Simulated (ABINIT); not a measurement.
Runs of ABINIT 10.8.3 (patched build) on TiSi. The structure is orthorhombic, space group Amm2 (No. 38). Conventional cell: a = 3.799 Å, b = 3.613 Å, c = 4.279 Å, α = 90.00°, β = 90.00°, γ = 90.00°. Ti (site symmetry mm2) is surrounded by 8 Si at 2.62 to 2.90 Å and 4 Ti at 2.80 Å. Si (site symmetry mm2) is surrounded by 8 Ti at 2.62 to 2.90 Å and 4 Si at 2.80 Å. The cell comes from a database or a generator and needn't be the stable form of this composition.

```csv
potentials or basis,cutoff (eV),fine-grid cutoff,gap on the mesh (eV),pressure (GPa),largest force (eV/Å)
unnamed-code NC PBE,1143,-,none,-0.2,0.04
PseudoDojo NC SR PBE v0.4 stringent,1143,-,none,-0.2,0.04
SPMS NC PBE v1.0,816,-,none,-0.1,0.04
PseudoDojo NC SR PBE v0.5 stringent,1143,-,none,-0.2,0.04
JTH PAW PBE v2.0,408,816.342 eV,none,(a),0.04
PseudoDojo NC SR PBE v0.4.1 standard,1143,-,none,-0.2,0.04
SG15 NC PBE v1.2,707,-,none,0.0,0.04
PseudoDojo NC SR PBE v0.5 standard,1143,-,none,-0.2,0.04
```

Alike in all rows: task single point; level PBE; no spin polarisation; cell as given; k mesh 7 × 10 × 10; smearing fermi-dirac 0.05 eV.

**Question.** Fill in the values left out.

**Answer.** (a) 0.1.

A gap of «none» marks a metal or a gap under the smearing width.

Timing: 8 timed runs behind this (PBE single point; inputs of 2 atoms) took 50 s to 2.2 min of wall time each (median 1.9 min), on one thread of Arm Neoverse V1. Launch command: `abinit run.abi > log 2>&1`. The hosts were shared with other jobs.
